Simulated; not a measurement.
Cr:

```
Cr
1.0
    -1.48445    1.48445    1.48445
     1.48445   -1.48445    1.48445
     1.48445    1.48445   -1.48445
Cr
1
Direct
  0.00000 0.00000 0.00000
```

A run of the program on this cell left the log below. Logs are shortened: lines on timing, memory, paths and dates and some standing lists are left out, and cuts for length are marked.

```text
Warning: RAYON_NUM_THREADS=2 ignored (pool sized by the plan → 2); use --threads N
Cr: projections on atomic orbitals take those of the free atom [Ne] 3s2 3p6 3d5 4s1, of charge +0.00 (hamiltonian.pseudopotentials.projection_atoms); the dataset's partial waves leave at most 7.0e-7 of an orbital's norm unspanned inside its sphere
Engine: dft, aarch64-unknown-linux-gnu
Pseudopotentials: kind: paw
Pseudopotential: Cr, paw, valence charge 14, recommended cutoff 420 eV (normal), Cr.paw
Functional definition: PBEsol
  exchange = pbesol_x
  correlation = pbesol_c
Crystal: 1 atoms, lattice volume = 13.084 Å³
Basis set: ecut = 420 eV, 249 PW (Γ), exchange–correlation on 36×36×36 points (8 copies of the dense FFT grid, shifted against one another)
Bands: 12, of which v1, the nominal top of the filled ones, is band 7 counted from 1 (6 counted from 0)
Symmetry: 48 space group operations
Space group: Im-3m (ITA 229), of the structure as read, at distance tolerance 2.4e-5 Å
Magnetic group: BNS 229.140 (UNI 1642), of the structure as read, at distance tolerance 2.4e-5 Å
k-points: 72 of 1728
Non-local potential: Cr, projectors of the file, l = 0: 3, l = 1: 2, l = 2: 3, l = 3: 1
PAW form: soft (Blöchl's): semilocal exchange-correlation on the pseudo side does not see the compensation charge
PAW frozen core: Cr, regenerated for the run's functional, and the local potential with it (the file was generated under x = pbe(κ = 0.804, μ = 0.2195149727645171), c = pbe(β = 0.06672455060314922))
PAW one-centre angular grid: Cr, 590 points (default); XC on 64 Gauss nodes
Initial density: superposition of atomic densities (chi_scale 0.1, normalization cell)
Starting moments: Σ|m| = 1.86 μB on 1 of 1 site
Initial wavefunctions: pseudopotential atomic-orbital guess
Functional: x = pbesol(κ = 0.804, μ = 0.12345679012345678), c = pbesol(β = 0.046)
Partial waves of Cr: polarizable
SCF iter   1: F=—  HF=-3346.046685 eV  |F-HF|=—  |Δ(HF+E_count)|=         —  Δρ=1.58e-1 (↑1.58e-1 ↓8.74e-2)  dr2=6.45e0  dr2_m=2.54e-1  M=1.163 μB ∫|m|=1.163 μB  β_m=0.30  ethr=3.10e-3  ⟨swp⟩=3.9  Hψ=7986  notcnv=0
[... 56 lines left out ...]
SCF iter   2: F=—  HF=-3346.331301 eV  |F-HF|=—  |Δ(HF+E_count)|=    1.13e0  Δρ=1.22e-1 (↑1.22e-1 ↓1.21e-1)  dr2=5.62e0  dr2_m=8.20e-3  M=-0.363 μB ∫|m|=0.407 μB  ethr=7.14e-6  ⟨swp⟩=1.0  Hψ=12456  notcnv=0
SCF iter   3: F=—  HF=-3344.813830 eV  |F-HF|=—  |Δ(HF+E_count)|=    1.52e0  Δρ=1.08e-2 (↑1.03e-2 ↓1.08e-2)  dr2=4.45e-2  dr2_m=9.52e-4  M=0.006 μB ∫|m|=0.050 μB  ethr=6.44e-5  ⟨swp⟩=1.0  Hψ=6103  notcnv=0
an SCF towards the filling of the open d shells in which the orbitals that avoid the neighbouring atoms hold both spins ahead of the others, with the run's symmetry operations kept, reached no lower state that the run goes on to. This is no proof of a minimum
this state was not tested for a lower state beside it, because cold or Methfessel-Paxton smearing, or corrected tetrahedra, fill the levels in a way that the test cannot read (fill_not_monotonic; see scf.lower_state_search)
SCF converged after 34 iterations
Magnetization: 4.1237 μB (9.0618 up, 4.9382 down)
Absolute magnetization: 4.1237 μB (∫|ρ↑−ρ↓|, with the PAW one-centre terms)
Spin contamination: 0.0287 ħ² per cell (⟨S²⟩ above its minimum at these occupations)
Per-site moments (μB) at R_I (Å): [(3.619196845040917, 1.0605961834390063)]
Free energy (F): -3345.187707 eV
Harris-Foulkes:  -3345.187707 eV  (|F-HF|=9.07e-9)
Internal energy: -3345.187407 eV  (E = F + TS)
E sigma→0 (E₀):  -3345.187632 eV
Entropy (-TS):   -0.000301 eV (-0.301 meV/atom)
Fermi energy:    17.273718 eV
--- Per-component energies (eV) ---
  E_band       = -163.905989
  E_kinetic    = 347.362979
  E_local      = -1315.020175  (includes V_loc(G=0)·N_el)
  E_nonlocal   = 90.159501
  E_hartree    = 573.049734
  E_xc         = -138.181654
  E_vxc        = -177.039532  (∫ρ·V_xc dr)
  E_hubbard    = 1.399594  (on-site DFT+U / exact-exchange correction)
  E_vhub       = -6.123040  (the Hubbard potential's part of the band-sum identity)
  E_paw        = -1174.331926  (= ΣΔE_a)
  E_vpaw       = -249.346329  (= ΣTr[D̂ρ^β])
  E_aug_tail   = 0.000293  (compensation charges beyond the density's cutoff)
  E_ewald      = -1729.785753
  E_core_change = 0.160000  (= ΣΔE_core)
  E_smearing   = -0.000301  (= −TS)
  E_closure    = -0.000000  (closes the sum)
  Σ components = -3345.187707   (vs F -3345.187707, Δ=0.00e0)
--- Forces (eV/Å), atoms counted from 1 ---
  atom   1  Cr     0.00000000     0.00000000     0.00000000
  max |Σ_I F_I| component: 4.93e-32 eV/Å
--- Stress (GPa, compression-positive) ---
       56.574016       0.000000      -0.000000
       -0.000000      56.574016      -0.000000
        0.000000       0.000000      56.574016
  P = ⅓ Tr σ = 56.5740 GPa (565.740 kbar)
--- Band table (eV; the first three rows and the last of 144) ---
  k-point 0 ↑: bands = ["-54.5712", "-25.7145", "-25.7145", "-25.7145", "8.4189", "14.4074", "14.4074", "14.4074", "16.0076", "16.0076", "37.0722", "37.0722"]
  k-point 1 ↑: bands = ["-54.5623", "-25.7618", "-25.7296", "-25.7147", "8.6918", "14.3005", "14.3836", "14.5939", "15.8964", "16.0156", "36.3056", "36.9364"]
  k-point 2 ↑: bands = ["-54.5409", "-25.8892", "-25.7705", "-25.7153", "9.4341", "14.0182", "14.2661", "15.1263", "15.7389", "16.0457", "34.2624", "36.1475"]
  k-point 71 ↓: bands = ["-50.6529", "-22.5612", "-22.5612", "-22.5612", "16.5054", "16.5054", "23.9484", "23.9484", "23.9484", "27.5519", "27.5519", "27.5519"]
Occupation matrices written to <dir>
```

What input gives this log?

Single point with PBEsol+U, collinear spin, random start. The files as run (others can give the same):

input.yaml
```yaml
crystal:
  lattice:
    - [-1.4844496776, 1.4844496776, 1.4844496776]
    - [1.4844496776, -1.4844496776, 1.4844496776]
    - [1.4844496776, 1.4844496776, -1.4844496776]
  atoms:
    - { symbol: Cr, position: [0.0, 0.0, 0.0], spin: 1.86 }
hamiltonian:
  xc: pbesol
  pseudopotentials: { kind: paw, partial_waves: polarizable }
  hubbard: { sites: [{ species: Cr, l: d, u_eff: 3.5 }], double_counting: fll }
magnetization:
  spin_polarized: true
kpoints:
  mp_grid: { grid: [12, 12, 12] }
scf:
  occupations: { method: methfessel_paxton, width: 0.15 }
output:
  forces: true
  stress: true
  eigenvalues: true
```

Potentials or basis: built-in PAW polarizable.
Run with:
```bash
$ dft run input.yaml --threads 2 --pin off --max-ram 5120MiB --backend cpu --events-out ev --progress --plain --runs-dir out
```

Caveat: the magnetic or orbital state may not be the lowest; the pressure on the cell as given is tens of GPa; the PAW data sets come from PBE, with cores solved anew for the run's functional, which leaves a small shift of forces and pressure; the U is typed as a test and isn't derived for this compound.

Cost: the PBEsol+U single point behind this took 7.6 s of wall time on 2 threads of Arm Neoverse V1, with a peak memory of 0.35 GiB. The host was shared, so the time is rough. The program was a development build.
